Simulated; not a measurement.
# YCo2Ge2 (I4/mmm): equation of state

The task here is to estimate one member of a computed series from the others.

Method: DFT PBE, scalar-relativistic, plane waves, PAW.

## The system as given

It takes space group I4/mmm (No. 139, tetragonal). The conventional cell has a = 3.954 Å, b = 3.954 Å, c = 10.154 Å, α = 90.00°, β = 90.00°, γ = 90.00°. Y (site symmetry 4/mmm) is surrounded by 8 Ge at 3.08 Å and 8 Co at 3.22 Å. Around Co (site symmetry -4m2) lie 4 Ge at 2.33 Å. Around Ge (site symmetry 4mm) lie 4 Co at 2.33 Å and 1 Ge at 2.60 Å.

Coordinates:

```cif
data_structure
_symmetry_space_group_name_H-M 'P 1'
_symmetry_Int_Tables_number 1
_cell_length_a 5.7958
_cell_length_b 5.7958
_cell_length_c 5.7958
_cell_angle_alpha 140.111
_cell_angle_beta 140.111
_cell_angle_gamma 57.685
_cell_volume 79.37
loop_
_atom_site_label
_atom_site_type_symbol
_atom_site_fract_x
_atom_site_fract_y
_atom_site_fract_z
_atom_site_occupancy
Y1 Y 0.00000 0.00000 0.00000 1
Co1 Co 0.75000 0.25000 0.50000 1
Co2 Co 0.25000 0.75000 0.50000 1
Ge1 Ge 0.62790 0.62790 0.00000 1
Ge2 Ge 0.37210 0.37210 0.00000 1
```

An earlier run at PBE left this cell at 15.874 Å³/atom and 0.01 GPa (14×14×14 mesh).

Volume factors to run: 0.980, 1.020, 0.960, 1.040.

The first run:

input.yaml

```yaml
crystal:
  lattice:
    - [-1.9637303853, 1.9637303853, 5.042768183]
    - [1.9637303853, -1.9637303853, 5.042768183]
    - [1.9637303853, 1.9637303853, -5.042768183]
  atoms:
    - { symbol: "Y", position: [0.0, 0.0, 0.0] }
    - { symbol: Co, position: [0.75, 0.25, 0.5] }
    - { symbol: Co, position: [0.25, 0.75, 0.5] }
    - { symbol: Ge, position: [0.6278953717, 0.6278953717, 0.0] }
    - { symbol: Ge, position: [0.3721046283, 0.3721046283, 0.0] }
basis:
  ecutwfc: 420
  ecutrho_ratio: 4
kpoints:
  mp_grid: { grid: [14, 14, 14] }
hamiltonian:
  xc: pbe
scf:
  occupations: { method: gaussian, width: 0.05 }
output:
  forces: true
  stress: true
  eigenvalues: true
relax:
  f_tol: 0.01
  max_steps: 40
  cell: { stress_tol: 0.1, fix: [volume] }
```

Run with:

```console
> dft run input.yaml --threads 2 --pin off --max-ram 5120MiB --backend cpu --events-out ev --progress --plain --runs-dir out
```

Steps of the session up to this table: At 0.980 of the relaxed volume; Scaling the volume by 1.020; Scaling the volume by 0.960; Volume × 1.040.

One table of the session follows, with a row left open; its other results are not shown here.

It belongs to the step «Energy and pressure against volume». 

| volume (Å³/atom) | energy (meV/atom) | pressure (GPa) |
| --- | --- | --- |
| 15.239 | 10.98 | 5.76 |
| 15.557 | ? | ? |
| 15.874 | 0.00 | 0.01 |
| 16.192 | 2.43 | -2.41 |
| 16.509 | 9.40 | -4.57 |

**Question.** Estimate the row for volume (Å³/atom) = 15.557.

Worked estimate for «energy (meV/atom)». A straight line through the neighbours (15.239, 10.98) and (15.874, 0.00) gives 10.98 + (0.00 − 10.98) × (15.557 − 15.239) / (15.874 − 15.239) = 5.48; a parabola fitted to 3 rows on both sides gives 2.84.

**Answer.** energy (meV/atom): 2.65; pressure (GPa): 2.72. In «energy (meV/atom)» the line misses by +2.83 and the parabola by +0.19.

Wall time of the runs with 5 atoms in the input, where recorded: PBE fixed-volume relaxation (4 runs), 46 to 51 s each; PBE single point, 73 s. They ran on 2 threads of Intel Xeon 6975P-C (Granite Rapids). This isn't a like-for-like benchmark. The hosts were shared, so the times are rough. The program was a development build.
